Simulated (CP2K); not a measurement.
# TlCl (Pm-3m) in CP2K: reference runs

Reference runs on TlCl: the cell as given and a disturbed copy.

All numbers are computed with CP2K 2026.2; they aren't measurements. Logs are shortened: lines on timing, memory, paths and dates and some standing lists are left out, and cuts for length are marked.

### 1 The structure

Symmetry: Pm-3m, No. 221, cubic system. The conventional cell has a = 3.834 Å, b = 3.834 Å, c = 3.834 Å, α = 90.00°, β = 90.00°, γ = 90.00°. Around Tl (site symmetry m-3m) lie 8 Cl at 3.32 Å. Cl (site symmetry m-3m) has 8 Tl at 3.32 Å as nearest neighbours.

### 2 Single point, PBE

tlcl_scf.inp reads:

```
&GLOBAL
  PROJECT tlcl_scf
  RUN_TYPE ENERGY_FORCE
  PRINT_LEVEL LOW
&END GLOBAL
&FORCE_EVAL
  METHOD QS
  STRESS_TENSOR ANALYTICAL
  &DFT
    BASIS_SET_FILE_NAME BASIS_MOLOPT_UZH
    POTENTIAL_FILE_NAME POTENTIAL_UZH
    &MGRID
      CUTOFF 450
      REL_CUTOFF 60
      NGRIDS 5
    &END MGRID
    &QS
      METHOD GPW
      EPS_DEFAULT 1.0E-10
    &END QS
    &KPOINTS
      SCHEME MONKHORST-PACK 7 7 7
      GAMMA_CENTERED T
      SYMMETRY T
      SYMMETRY_BACKEND SPGLIB
    &END KPOINTS
    &SCF
      SCF_GUESS ATOMIC
      EPS_SCF 1.0E-6
      MAX_SCF 100
      ADDED_MOS 10
      CHOLESKY OFF
      EPS_EIGVAL 1.0E-7
      &DIAGONALIZATION ON
        ALGORITHM STANDARD
      &END DIAGONALIZATION
      &MIXING ON
        METHOD BROYDEN_MIXING
        ALPHA 0.4
        BETA 1.5
        NBUFFER 8
      &END MIXING
      &SMEAR ON
        METHOD FERMI_DIRAC
        ELECTRONIC_TEMPERATURE [K] 580.226
      &END SMEAR
    &END SCF
    &XC
      &XC_FUNCTIONAL PBE
      &END XC_FUNCTIONAL
    &END XC
    &PRINT
      &KPOINTS ON
      &END KPOINTS
      &MULLIKEN ON
      &END MULLIKEN
      &MO ON
        ENERGIES T
        OCCUPATION_NUMBERS T
        &EACH
          QS_SCF 0
        &END EACH
        ADD_LAST NUMERIC
      &END MO
      &LOWDIN ON
      &END LOWDIN
      &HIRSHFELD ON
        SHAPE_FUNCTION DENSITY
      &END HIRSHFELD
    &END PRINT
  &END DFT
  &SUBSYS
    &CELL
      A 3.8340000000 0.0000000000 0.0000000000
      B 0.0000000000 3.8340000000 0.0000000000
      C 0.0000000000 0.0000000000 3.8340000000
      PERIODIC XYZ
    &END CELL
    &COORD
      Tl  0.0000000000 0.0000000000 0.0000000000
      Cl  1.9170000000 1.9170000000 1.9170000000
    &END COORD
    &KIND Tl
      BASIS_SET TZVP-MOLOPT-PBE-GTH-q13
      POTENTIAL GTH-PBE-q13
    &END KIND
    &KIND Cl
      BASIS_SET TZVP-MOLOPT-PBE-GTH-q7
      POTENTIAL GTH-PBE-q7
    &END KIND
    &PRINT
      &ATOMIC_COORDINATES ON
      &END ATOMIC_COORDINATES
      &CELL ON
      &END CELL
      &SYMMETRY ON
      &END SYMMETRY
    &END PRINT
  &END SUBSYS
  &PRINT
    &FORCES ON
    &END FORCES
    &STRESS_TENSOR ON
    &END STRESS_TENSOR
  &END PRINT
&END FORCE_EVAL
```

Potentials or basis: POTENTIAL_UZH Tl GTH-PBE-q13, Cl GTH-PBE-q7; TZVP-MOLOPT-PBE-GTH basis.

The run is started by

```bash
$ OMP_NUM_THREADS=1 cp2k.psmp -i tlcl_scf.inp -o tlcl_scf.out
```

tlcl_scf.out:

```text

 CP2K| version string:                                       CP2K version 2026.2
 CP2K| Input file name                                              tlcl_scf.inp

 GLOBAL| Force Environment number                                              1
 GLOBAL| Basis set file name                                    BASIS_MOLOPT_UZH
 GLOBAL| Potential file name                                       POTENTIAL_UZH
 GLOBAL| MM Potential file name                                     MM_POTENTIAL
 GLOBAL| Coordinate file name                                      __STD_INPUT__
 GLOBAL| Method name                                                        CP2K
 GLOBAL| Project name                                                   tlcl_scf
 GLOBAL| Run type                                                   ENERGY_FORCE
 GLOBAL| FFT library                                                       FFTW3
[... 6 lines left out ...]
 GLOBAL| Total number of message passing processes                             1
 GLOBAL| Number of threads for this process                                    1
 GLOBAL| CPU model name                                                  UNKNOWN

 CELL| Volume [angstrom^3]:                                            56.358098
 CELL| Vector a [angstrom]:       3.834     0.000     0.000   |a| =     3.834000
 CELL| Vector b [angstrom]:       0.000     3.834     0.000   |b| =     3.834000
 CELL| Vector c [angstrom]:       0.000     0.000     3.834   |c| =     3.834000
 CELL| Angle (b,c), alpha [degree]:                                    90.000000
 CELL| Angle (a,c), beta  [degree]:                                    90.000000
 CELL| Angle (a,b), gamma [degree]:                                    90.000000
 CELL| Numerically orthorhombic:                                             YES
 CELL| Periodicity                                                           XYZ

 CELL_REF| Volume [angstrom^3]:                                        56.358098
 CELL_REF| Vector a [angstrom     3.834     0.000     0.000   |a| =     3.834000
 CELL_REF| Vector b [angstrom     0.000     3.834     0.000   |b| =     3.834000
 CELL_REF| Vector c [angstrom     0.000     0.000     3.834   |c| =     3.834000
 CELL_REF| Angle (b,c), alpha [degree]:                                90.000000
 CELL_REF| Angle (a,c), beta  [degree]:                                90.000000
 CELL_REF| Angle (a,b), gamma [degree]:                                90.000000
 CELL_REF| Numerically orthorhombic:                                         YES
 CELL_REF| Periodicity                                                       XYZ

[... 8 lines left out ...]
 TOTAL NUMBERS AND MAXIMUM NUMBERS

  Total number of            - Atomic kinds:                                   2
                             - Atoms:                                          2
                             - Shell sets:                                     2
                             - Shells:                                        17
                             - Primitive Cartesian functions:                 10
                             - Cartesian basis functions:                     58
                             - Spherical basis functions:                     51

  Maximum angular momentum of- Orbital basis functions:                        3
                             - Local part of the GTH pseudopotential:          0
                             - Non-local part of the GTH pseudopotential:      4

 MODULE QUICKSTEP: ATOMIC COORDINATES IN ANGSTROM

   Atom Kind Element         X             Y             Z       Z(eff)     Mass
      1    1 Tl   81      0.000000      0.000000      0.000000  13.0000 204.3833
      2    2 Cl   17      1.917000      1.917000      1.917000   7.0000  35.4530

 Crystal Symmetry Information
       International Symbol:                                               Pm-3m
       Point Group Symbol:                                                  m-3m
       Schoenflies Symbol:                                                  Oh^1
       Number of Symmetry Operations:                                         48

 SCF PARAMETERS         Density guess:                                    ATOMIC
[... 9 lines left out ...]
                        --------------------------------------------------------
                        level_shift [a.u.]:                             0.000000
                        added MOs                                        10    0
                        --------------------------------------------------------
                        Mixing method:                            BROYDEN_MIXING
                                                charge density mixing in g-space
[... 16 lines left out ...]
 BRILLOUIN| Symmetry backend                                             SPGLIB
 BRILLOUIN| Symmetry reduction method                                    SPGLIB
 BRILLOUIN| Wavefunction type                                            COMPLEX
 BRILLOUIN| List of Kpoints [2 Pi/Bohr]                                       20
 BRILLOUIN| Number           Weight            X              Y              Z
 BRILLOUIN|     1           0.02332       -0.42857       -0.42857       -0.42857
 BRILLOUIN|     2           0.06997       -0.42857       -0.42857       -0.28571
 BRILLOUIN|     3           0.06997       -0.42857       -0.42857       -0.14286
 BRILLOUIN|     4           0.03499       -0.42857       -0.42857        0.00000
 BRILLOUIN|     5           0.06997       -0.42857       -0.28571       -0.28571
 BRILLOUIN|     6           0.13994       -0.42857       -0.28571       -0.14286
[... 12 lines left out ...]
 BRILLOUIN|    19           0.01749       -0.14286        0.00000        0.00000
 BRILLOUIN|    20           0.00292        0.00000        0.00000        0.00000
 *******************************************************************************

 Extrapolation method: initial_guess

 Number of electrons:                                                         20
 Number of occupied orbitals:                                                 10
 Number of molecular orbitals:                                                20

 Number of orbital functions:                                                 51
 Number of independent orbital functions:                                     51

 SCF WAVEFUNCTION OPTIMIZATION

  Step     Update method      Time    Convergence         Total energy    Change
  ------------------------------------------------------------------------------
     1 NoMix/Diag. 0.40E+00    2.0     0.30512603       -64.9093527907 -6.49E+01
     2 Broy./Diag. 0.40E+00    1.7     0.03842612       -64.4601896414  4.49E-01
     3 Broy./Diag. 0.40E+00    1.7     0.10350865       -64.8329882867 -3.73E-01
     4 Broy./Diag. 0.40E+00    1.7     0.05370453       -65.0343332159 -2.01E-01
     5 Broy./Diag. 0.40E+00    1.7     0.02300464       -64.9344421656  9.99E-02
     6 Broy./Diag. 0.40E+00    1.7     0.00538471       -64.9608111778 -2.64E-02
     7 Broy./Diag. 0.40E+00    1.7     0.00409188       -64.9435961645  1.72E-02
     8 Broy./Diag. 0.40E+00    1.7     0.00069499       -64.9537494683 -1.02E-02
     9 Broy./Diag. 0.40E+00    1.7     0.00037145       -64.9521159044  1.63E-03
    10 Broy./Diag. 0.40E+00    1.7     0.00031434       -64.9525201061 -4.04E-04
    11 Broy./Diag. 0.40E+00    1.7     0.00006448       -64.9522730680  2.47E-04
    12 Broy./Diag. 0.40E+00    1.7     0.00004796       -64.9522900755 -1.70E-05
    13 Broy./Diag. 0.40E+00    1.7     0.00000323       -64.9522711557  1.89E-05
    14 Broy./Diag. 0.40E+00    1.7     0.00000293       -64.9522764545 -5.30E-06
    15 Broy./Diag. 0.40E+00    1.7     0.00000011       -64.9522765294 -7.49E-08

  *** SCF run converged in    15 steps ***

  Electronic density on regular grids:        -19.9999999988        0.0000000012
  Core density on regular grids:               19.9999999979       -0.0000000021
  Total charge density on r-space grids:       -0.0000000009
  Total charge density g-space grids:          -0.0000000009

  Overlap energy of the core charge distribution:               0.00000000000000
  Self energy of the core charge distribution:               -120.38242157025044
  Core Hamiltonian energy:                                     33.27563739140533
  Hartree energy:                                              31.70959934197186
  Exchange-correlation energy:                                 -9.55509169256196
  Electronic entropic energy:                                  -0.00000000000007
  Fermi energy:                                                 0.15684132238932

  Total energy:                                               -64.95227652943530
  Total energy (extrapolated to T->0):                        -64.95227652943527

 MO| EIGENVALUES AND OCCUPATION NUMBERS FOR K POINT 1
 MO|
 MO|  Index      Eigenvalue [a.u.]        Eigenvalue [eV]             Occupation
 MO|      1              -0.372452             -10.134941               2.000000
 MO|      2              -0.246406              -6.705054               2.000000
 MO|      3              -0.246406              -6.705054               2.000000
 MO|      4              -0.245484              -6.679960               2.000000
 MO|      5              -0.237915              -6.473989               2.000000
 MO|      6              -0.237915              -6.473989               2.000000
[... 358 lines left out ...]
 MO|     19               0.703828              19.152134               0.000000
 MO|     20               0.754546              20.532233               0.000000
 MO| Sum:                                                              20.000000
 MO| E(Fermi):            0.156841 a.u.          4.267869 eV

 [... the levels of further k-points ...]

 !-----------------------------------------------------------------------------!
                     Mulliken Population Analysis

 #  Atom  Element  Kind  Atomic population                           Net charge
       1     Tl       1         12.515316                              0.484684
       2     Cl       2          7.484684                             -0.484684
 # Total charge                             20.000000                 -0.000000

 !-----------------------------------------------------------------------------!

 !-----------------------------------------------------------------------------!
                           Hirshfeld Charges

  #Atom  Element  Kind  Ref Charge     Population                    Net charge
      1       Tl     1      13.000         12.725                         0.275
      2       Cl     2       7.000          7.275                        -0.275

  Total Charge                                                            0.000
 !-----------------------------------------------------------------------------!

 LOWDIN POPULATION ANALYSIS

 #  Atom  Element  Kind  Atomic population                           Net charge
       1     Tl       1         13.540534                             -0.540534
       2     Cl       2          6.459466                              0.540534
 # Total charge                             20.000000                 -0.000000

 ENERGY| Total FORCE_EVAL ( QS ) energy [hartree]            -64.952275603845081

 FORCES| Atomic forces [hartree/bohr]
 FORCES|   Atom     x               y               z               |f|
 FORCES|      1  1.90106976E-09  1.90088388E-09  1.90089191E-09   3.29253942E-09
 FORCES|      2  1.25673069E-11  1.27503126E-11  1.27485165E-11   2.19779969E-11
 FORCES| Sum     1.91363707E-09  1.91363419E-09  1.91364043E-09
 FORCES| Total atomic force                                       3.31451691E-09

 STRESS| Analytical stress tensor [bar]
 STRESS|                        x                   y                   z
 STRESS|      x        1.46457754362E+04   8.00798819297E-04   8.00660728177E-04
 STRESS|      y        8.00798819297E-04   1.46457754362E+04   8.00608829678E-04
 STRESS|      z        8.00660728177E-04   8.00608829678E-04   1.46457754362E+04
 STRESS| 1/3 Trace                                             1.46457754362E+04
 STRESS| Determinant                                           3.14150034998E+12

 STRESS| Eigenvectors and eigenvalues of the analytical stress tensor [bar]
 STRESS|                        1                   2                   3
 STRESS| Eigenvalues   1.46457746354E+04   1.46457746357E+04   1.46457770376E+04
 STRESS|      x           0.707114060231     -0.408192505223      0.577380796791
 STRESS|      y          -0.707099499489     -0.408270637217      0.577343385351
 STRESS|      z          -0.000060382983      0.816513297789      0.577326624094
```

It took 31 s on 1 thread of Arm Neoverse V1, shared host; peak memory 0.32 GiB.

What came out:

```
Free energy            : -1767.4413 eV
Pressure               : 1.5 GPa
Band gap on the k mesh : 2.50 eV, direct
Mulliken charges       : Tl +0.48; Cl -0.48 e
Hirshfeld charges      : Tl +0.28; Cl -0.28 e
```

Caveat: Mulliken charges move with the basis; spin-orbit coupling is left out, which as a rule narrows the gap of such compounds by several tenths of an eV; an odd mesh through Γ misses points on the zone boundary, where band edges often lie; the basis of atomic orbitals isn't converged, which shifts pressures, moduli and gaps. A hybrid or GW would open this gap; PBE tends to underestimate it.

(Part 1 of 2 ends here.)
